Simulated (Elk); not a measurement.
# Polar Kerr spectrum of GdSe (Fm-3m)

```yaml
crystal:
  lattice:
    - [0.00000, 2.88550, 2.88550]
    - [2.88550, 0.00000, 2.88550]
    - [2.88550, 2.88550, 0.00000]
  atoms:
    - { symbol: Gd, position: [0.00000, 0.00000, 0.00000] }
    - { symbol: Se, position: [0.50000, 0.50000, 0.50000] }
```

The geometry is a structure as deposited in COD, held fixed and not relaxed.

Functional, mesh and filling: PBE, 9×9×9 k mesh, Fermi–Dirac smearing of 0.03 eV. Elk is version 11.2.3 with local patches, all-electron APW+lo. Site moments are integrated in spheres about the atoms. Seed fields start moments on Gd1↑.

Spin–orbit coupling is on, with moments along z. The ground state is converged again, to looser thresholds, on a 13×13×13 mesh, where the moments are read and the optical conductivity of independent particles is summed with a Lorentzian width of 0.3 eV and a Drude term of the same width. θ + iε = −σxy/(σxx √(1 + 4πiσxx/ω)) for light along z, polarised along x, and the spin magnetisation along +z, which has the majority spins' angular momentum along −z.

Site moments (μB): Gd1 6.69, Se2 -0.04. Cell moment 6.68 μB. Orbital moments in the spheres (μB, signed like the spin moments): Gd1 +0.336, Se2 0.000.

Problem. Where is the Kerr rotation largest under 7 eV, and what does the spectrum look like?

Solution. -2.14° at 1.0 eV.
```csv
ħω (eV),rotation θ (°),ellipticity ε (°),Re σxx (10¹⁵ s⁻¹),ω Im σxy (10³⁰ s⁻²)
0.40,-0.159,+0.661,3.92,+0.158
0.60,-0.777,+1.094,2.97,+0.440
0.80,-1.717,+0.794,2.55,+0.710
1.00,-2.141,-0.158,2.28,+0.730
1.20,-1.706,-1.052,2.25,+0.597
1.40,-1.074,-1.160,2.31,+0.436
1.60,-0.918,-1.098,1.98,+0.287
1.80,-0.856,-1.313,1.54,+0.173
2.00,-0.525,-1.677,1.25,+0.096
2.20,+0.192,-1.770,1.11,+0.061
2.39,+0.756,-1.333,1.05,+0.067
2.59,+0.967,-0.854,1.06,+0.097
2.79,+1.025,-0.295,1.14,+0.090
2.99,+0.697,+0.152,1.28,+0.023
3.19,+0.341,+0.233,1.51,-0.038
3.39,+0.121,+0.217,1.79,-0.088
3.59,-0.026,+0.158,2.01,-0.106
3.79,-0.166,+0.086,2.31,-0.115
3.99,-0.196,-0.052,2.72,-0.004
4.19,-0.203,-0.080,3.18,+0.055
4.39,-0.274,-0.169,3.55,+0.208
4.59,-0.255,-0.328,3.88,+0.513
4.79,-0.108,-0.453,4.07,+0.740
4.99,+0.071,-0.433,4.26,+0.716
5.19,+0.185,-0.343,4.58,+0.552
5.39,+0.253,-0.229,4.80,+0.273
5.59,+0.257,-0.080,4.90,-0.050
5.79,+0.160,+0.029,5.00,-0.200
5.99,+0.083,+0.018,5.20,-0.121
6.19,+0.053,+0.062,5.51,-0.202
6.39,-0.045,+0.059,5.71,-0.057
6.59,-0.066,-0.015,5.81,+0.150
6.78,-0.048,+0.007,5.84,+0.084
6.98,-0.104,+0.002,5.80,+0.221
```

Elk makes no search for lower states. An unnamed-code run of the same cell ends with similar spin moments, but no second code checked the orbital moments or the optical spectrum, which moves with the basis, the empty states and the mesh. Without U a semilocal functional puts the f levels too near the Fermi level, which can change moments and the order of magnetic states; site and cell moments are spin moments. With open f shells a run can end in a state that isn't the lowest. Elk adds the coupling by second variation, which makes splittings of heavy p states low. The magnetic state is the one that this cell and start allow. It needn't be the compound's measured order, which may need a larger cell or be absent.

The Elk run behind this (2 atoms in its input) took 5.8 min on 2 threads of Arm Neoverse V2. Launch command: `OMP_NUM_THREADS=2 elk`. The host was shared with other jobs.
